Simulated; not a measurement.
## LiPt: a sweep of one setting

```
Li Pt
1.0
     2.74628    0.00000    0.00000
    -1.37314    2.37835    0.00000
     0.00000    0.00000    4.17047
Li Pt
1 1
Direct
  0.00000 0.00000 0.50000
  0.66667 0.33333 0.00000
```

Atom numbers follow the list: Li1, Pt2.

Structure from Materials Project entry mp-11807 (possibly hypothetical), not relaxed further.

Spin polarisation is left out, and whether a magnetic state lies lower isn't shown here.

No spin–orbit coupling, which matters for the heavy atoms here.

All numbers below come from DFT, PBE, all-electron LAPW, scalar-relativistic.

Settings: a Γ-centred 14×14×8 k mesh, Fermi–Dirac smearing of 0.03 eV, basis error target 0.5 meV/atom, no spin polarisation. One setting is then changed at a time.

```json
{"filling": "Fermi–Dirac 0.03 eV (base)", "energy at zero smearing less the base's (meV/atom)": "0.0", "P (GPa)": "2.46", "cutoff chosen (eV)": "297"}
{"filling": "tetrahedron", "energy at zero smearing less the base's (meV/atom)": "?", "P (GPa)": "–", "cutoff chosen (eV)": "297"}
{"filling": "cold 0.15 eV", "energy at zero smearing less the base's (meV/atom)": "-0.2", "P (GPa)": "2.48", "cutoff chosen (eV)": "297"}
{"filling": "Gaussian 0.2 eV", "energy at zero smearing less the base's (meV/atom)": "0.1", "P (GPa)": "2.48", "cutoff chosen (eV)": "297"}
{"filling": "Fermi–Dirac 0.01 eV", "energy at zero smearing less the base's (meV/atom)": "0.1", "P (GPa)": "2.47", "cutoff chosen (eV)": "297"}
{"filling": "Fermi–Dirac 0.28 eV", "energy at zero smearing less the base's (meV/atom)": "8.0", "P (GPa)": "?", "cutoff chosen (eV)": "297"}
```

Q: Give the missing entry: row "tetrahedron", column "energy at zero smearing less the base's (meV/atom)".

A: 6.4.

Q: What belongs in the row "Fermi–Dirac 0.28 eV", column "P (GPa)"?

A: 3.06.

Time and hardware: 6 timed runs behind this (inputs of 2 atoms) took 37 to 44 s of wall time each (median 39 s), on one thread of Arm Neoverse V2 or Intel Xeon 6975P-C (Granite Rapids). Launch command: `dft run input.yaml --threads 1 --pin off --max-ram 2048MiB --backend cpu --events-out ev --progress --plain --runs-dir out`. The hosts were shared, and the program was a development build.
